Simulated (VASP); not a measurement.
# AlAs (P6_3mc) in VASP: G0W0 quasiparticle levels with PBE

Aim: the G0W0 quasiparticle levels of AlAs with PBE.

All numbers are computed with VASP 6.6.1; they aren't measurements. Logs are shortened: lines on timing, memory, paths and dates and some standing lists are left out, and cuts for length are marked.

## 1. The structure

The structure is hexagonal, space group P6_3mc (No. 186). The conventional cell has a = 4.002 Å, b = 4.002 Å, c = 6.578 Å, α = 90.00°, β = 90.00°, γ = 120.00°. As (site symmetry 3m) is surrounded by 4 Al at 2.45 to 2.46 Å. Around Al (site symmetry 3m) lie 4 As at 2.45 to 2.46 Å.

Measurements of this composition are mostly on another form, of space group No. 216.

## 2. G0W0 quasiparticle levels, PBE

POSCAR reads:

```
AlAs
1.0
    4.0023940520      0.0000000000      0.0000000000
   -2.0011970260      3.4661749250      0.0000000000
    0.0000000000      0.0000000000      6.5778050000
As Al
2 2
Direct
    0.6666666667      0.3333333333      0.8753170000
    0.3333333333      0.6666666667      0.3753170000
    0.6666666667      0.3333333333      0.5006830000
    0.3333333333      0.6666666667      0.0006830000
```

INCAR.step1 reads:

```
SYSTEM = AlAs
PREC = Accurate
ENCUT = 450
EDIFF = 1E-8
ISMEAR = 0
SIGMA = 0.01
LREAL = .False.
LASPH = .True.
NELM = 100
ALGO = Normal
LWAVE = .True.
LCHARG = .False.
GGA = PE
```

INCAR.step2 reads:

```
SYSTEM = AlAs
PREC = Accurate
ENCUT = 450
EDIFF = 1E-8
ISMEAR = 0
SIGMA = 0.01
LREAL = .False.
LASPH = .True.
NELM = 1
ALGO = Exact
LWAVE = .True.
LCHARG = .False.
GGA = PE
NBANDS = 351
LOPTICS = .True.
ISTART = 1
```

INCAR.step3 reads:

```
SYSTEM = AlAs
PREC = Accurate
ENCUT = 450
EDIFF = 1E-8
ISMEAR = 0
SIGMA = 0.01
LREAL = .False.
LASPH = .True.
ALGO = EVGW0
LWAVE = .False.
LCHARG = .False.
GGA = PE
NELMGW = 1
NBANDS = 351
ENCUTGW = 140
NOMEGA = 50
PRECFOCK = Fast
ISTART = 1
NBANDSGW = 16
```

KPOINTS reads:

```
Automatic mesh
0
Gamma
  4 4 2
  0 0 0
```

Potentials or basis: VASP PAW PBE potentials, release 64 (As_GW, Al_GW).

Run with:

```
cat potpaw_PBE.64/As_GW/POTCAR potpaw_PBE.64/Al_GW/POTCAR > POTCAR
cp INCAR.step1 INCAR
mpirun -np 1 vasp_std > vasp.out
cp INCAR.step2 INCAR
mpirun -np 1 vasp_std > vasp.out
cp INCAR.step3 INCAR
mpirun -np 1 vasp_std > vasp.out
```

OUTCAR:

```text
SYSTEM = AlAs
   PREC = Accurate
   ENCUT = 450
   EDIFF = 1E-8
   ISMEAR = 0
   LREAL = .False.
   LASPH = .True.
   GGA = PE
   NELMGW = 1
   ENCUTGW = 140
   PRECFOCK = Fast
   ISTART = 1

 ion  position               nearest neighbor table
   1  0.667  0.333  0.875-   4 2.45   4 2.45   4 2.45   3 2.46
   2  0.333  0.667  0.375-   3 2.45   3 2.45   3 2.45   4 2.46
   3  0.667  0.333  0.501-   2 2.45   2 2.45   2 2.45   1 2.46
   4  0.333  0.667  0.001-   1 2.45   1 2.45   1 2.45   2 2.46

  LATTYP: Found a hexagonal cell.
 ALAT       =     4.0023940520
 C/A-ratio  =     1.6434676133

  Lattice vectors:

 A1 = (   4.0023940520,   0.0000000000,   0.0000000000)
 A2 = (  -2.0011970260,   3.4661749250,   0.0000000000)
 A3 = (   0.0000000000,   0.0000000000,   6.5778050000)

Analysis of symmetry for initial positions (statically):
=====================================================================
 Subroutine PRICEL returns:
 Original cell was already a primitive cell.

 Routine SETGRP: Setting up the symmetry group for a
 hexagonal supercell.

 Subroutine GETGRP returns: Found 12 space group operations
 (whereof  6 operations were pure point group operations)
 out of a pool of 24 trial point group operations.

The static configuration has the point symmetry C_3v.
 The point group associated with its full space group is C_6v.

Analysis of symmetry for dynamics (positions and initial velocities):
=====================================================================
 Subroutine PRICEL returns:
 Original cell was already a primitive cell.

 Routine SETGRP: Setting up the symmetry group for a
 hexagonal supercell.

 Subroutine GETGRP returns: Found 12 space group operations
 (whereof  6 operations were pure point group operations)
 out of a pool of 24 trial point group operations.

The dynamic configuration has the point symmetry C_3v.
 The point group associated with its full space group is C_6v.

 Subroutine INISYM returns: Found 12 space group operations
 (whereof  6 operations are pure point group operations),
 and found     1 'primitive' translations

----------------------------------------------------------------------------------------

[... 58 lines left out ...]
  0.250000  0.000000  0.500000      6.000000
  0.500000  0.000000  0.500000      3.000000
  0.250000  0.250000  0.500000      6.000000
   k-points           NKPTS =      8   k-points in BZ     NKDIM =     32   number of bands    NBANDS=    351
   number of dos      NEDOS =    301   number of ions     NIONS =      4
   total plane-waves  NPLWV =  37632
   dimension x,y,z NGX =    28 NGY =   28 NGZ =   48
   dimension x,y,z NGXF=    56 NGYF=   56 NGZF=   96
   ions per type =               2   2
   NGX,Y,Z   is equivalent  to a cutoff of  11.63, 11.63, 12.13 a.u.
   NGXF,Y,Z  is equivalent  to a cutoff of  23.26, 23.26, 24.26 a.u.
 SYSTEM =  AlAs
   PREC   = accura    normal or accurate (medium, high low for compatibility)
   ISTART =      1    job   : 0-new  1-cont  2-samecut
   ICHARG =      0    charge: 1-file 2-atom 10-const
   ISPIN  =      1    spin polarized calculation?
   LNONCOLLINEAR =      F non collinear calculations
   LSORBIT =      F    spin-orbit coupling
   LASPH  =      T    aspherical Exc in radial PAW
   ENCUT  =  450.0 eV  33.07 Ry    5.75 a.u.   6.92  6.92 11.38*2*pi/ulx,y,z
   NELM   =     60;   NELMIN=  2; NELMDL=  0     # of ELM steps
   EDIFF  = 0.1E-07   stopping-criterion for ELM
   LREAL  =      F    real-space projection
   EDIFFG = 0.1E-06   stopping-criterion for IOM
   NSW    =      0    number of steps for IOM
   IBRION =     -1    ionic relax: 0-MD 1-quasi-New 2-CG
   NFREE  =      0    steps in history (QN), initial steepest desc. (CG)
   ISIF   =      0    stress and relaxation
   ISYM   =      3    0-nonsym 1-usesym 2-fastsym
   POTIM  = 0.5000    time-step for ionic-motion
   TEBEG  =    0.0;   TEEND  =   0.0 temperature during run
   PSTRESS=    0.0 pullay stress
   NELECT =      16.0000    total number of electrons
   NUPDOWN=      -1.0000    fix difference up-down
   EMIN   =  10.00;   EMAX   =-10.00  energy-range for DOS
   EFERMI =   0.00;   METHOD = LEGACY
   ISMEAR =     0;   SIGMA  =   0.01  broadening in eV -4-tet -1-fermi 0-gaus
   EFERMI_NEDOS =   21; number of points for ismear=-14 and -15
   IALGO  =     38    algorithm
   IMIX   =      4    mixing-type and parameters
     AMIX     =   0.40;   BMIX     =  1.00
     AMIX_MAG =   1.60;   BMIX_MAG =  1.00
  volume/ion in A,a.u.               =      22.81       153.95
  Fermi-wavevector in a.u.,A,eV,Ry     =   0.916286  1.731529 11.423180  0.839580
  Thomas-Fermi vector in A             =   2.041124
   LORBIT       =      0    0 simple, 1 ext, 2 COOP (PROOUT), +10 PAW based schemes
   GGA     = PE    functional components
   LHFCALC =     T    Hartree Fock is set to
   PRECFOCK=fast      Normal, Fast or Accurate (Low or Medium for compatibility)
   ENCUT4O =  -1.0   cutoff for four orbital integrals eV
   NKREDX  =     1    reduce k-point grid by
   NKREDY  =     1    reduce k-point grid by
   NKREDZ  =     1    reduce k-point grid by
   AEXX    =    1.0000 exact exchange contribution
   HFSCREEN=    0.0000 screening length (either q_TF or 0.3 A-1)
   HFSCREENC=   0.0000 screening length for correlation (either q_TF or 0.3 A-1)
   ENCUTFOCK=  -1.0 apply spherical cutoff to Coloumb kernel
   IVDW    =     0    specifies the selected vdW correction
   LEPSILON=     F    determine dielectric tensor
   LRPA    =     F    only Hartree local field effects (RPA)
   LRPAFORCE           =     F    calculate RPA forces
   ENCUTGW             = 140.0    cutoff for response function in eV
   ENCUTGWSOFT         = 112.0    soft cutoff for Coulomb kernel in GW response function in eV
   ENCUTLF             =  -1.0    cutoff for local field effects
   NELMGW              =     1    number of iterations in solving QP/BSE equation
   NELMHF              =     1    number of iterations in the inner HF iteration
   NKREDLFX            =     1    NKREDLFY  =   1   NKREDLFZ  =   1
 non-spin polarized calculation
 Gauss-broadening in eV      SIGMA  =   0.01
  energy-cutoff  :      450.00
  volume of cell :       91.25
 maximum number of plane-waves:      2004
 NGX is ok and might be reduce to    28
  NGX = 16; NGY = 16; NGZ = 28
   NGX = 13   NGY = 13   NGZ = 23
 maximum number of plane-waves:       352

 QP shifts <psi_nk| G(iteration)W_0 |psi_nk>: iteration 1
 for sc-GW calculations column KS-energies equals QP-energies in previous step
 and V_xc(KS)=  KS-energies - (<T + V_ion + V_H > + <T+V_H+V_ion>^1  + <V_x>^1)

 k-point   1 :       0.0000    0.0000    0.0000
  band No.  KS-energies  QP-energies   sigma(KS)   V_xc(KS)     V^pw_x(r,r')   Z            occupation Imag(sigma)

      1      -8.4491      -8.9795     -11.6891     -10.8912     -17.8823       0.6647       2.0000       1.1371
      2      -7.0395      -7.5055     -12.1971     -11.5115     -17.8258       0.6798       2.0000       0.9053
      3      -2.1703      -2.8393     -10.5582      -9.5946     -13.8840       0.6942       2.0000       0.2733
      4       2.5194       1.8406     -11.8499     -10.9524     -13.2907       0.7563       2.0000       0.0678
      5       2.5194       1.8406     -11.8499     -10.9524     -13.2907       0.7563       2.0000       0.0678
      6       3.3715       2.7759     -12.0272     -11.2470     -13.1145       0.7635       2.0000       0.0603
[... 135 lines left out ...]
      2      -6.7926      -7.2520     -12.2714     -11.6048     -17.8059       0.6891       2.0000       0.8782
      3      -1.6981      -2.3606     -10.9112      -9.9662     -13.9868       0.7011       2.0000       0.2267
      4      -1.6981      -2.3606     -10.9112      -9.9662     -13.9868       0.7011       2.0000       0.2267
      5       0.5845      -0.1285     -10.8526      -9.8786     -12.7764       0.7320       2.0000       0.0945
      6       0.5845      -0.1285     -10.8526      -9.8786     -12.7764       0.7320       2.0000       0.0945
[... 8 lines left out ...]
     15       9.8476       9.9487      -8.8081      -8.9435      -3.9600       0.7467       0.0000      -0.1499
     16       9.8476       9.9487      -8.8081      -8.9435      -3.9600       0.7467       0.0000      -0.1499
```

OUTCAR.step1:

```text
SYSTEM = AlAs
   PREC = Accurate
   ENCUT = 450
   EDIFF = 1E-8
   ISMEAR = 0
   LREAL = .False.
   LASPH = .True.
   NELM = 100
[... 332 lines left out ...]
     -0.00000      2.31078      2.46876        -0.000000     -0.000000      0.000917
      2.00120      1.15539      3.29340         0.000000     -0.000000     -0.000917
     -0.00000      2.31078      0.00449        -0.000000      0.000000     -0.000917
 -----------------------------------------------------------------------------------
    total drift:                               -0.000000     -0.000000      0.000262

  FREE ENERGIE OF THE ION-ELECTRON SYSTEM (eV)
  ---------------------------------------------------
  free  energy   TOTEN  =       -18.6415100566 eV

  energy  without entropy=      -18.6415100566  energy(sigma->0) =      -18.64151006
```

Run time: 4.2 min. Hardware: 1 thread of Intel Xeon 6975P-C (Granite Rapids), shared host; peak memory 1.1 GiB.

Results:

| Quantity | Value |
| --- | --- |
| Band gap on the k mesh, mean-field level | 1.73 eV, indirect (least direct gap 1.77 eV) |
| Quasiparticle gap | 2.37 eV |
| Least direct quasiparticle gap | 2.58 eV |

Caveat: the k mesh is coarse (spacing up to 0.48 Å⁻¹), so the values aren't converged; bands, screening cutoff and mesh are small and nothing is extrapolated, so the quasiparticle values aren't converged. A k mesh can miss the band edges.
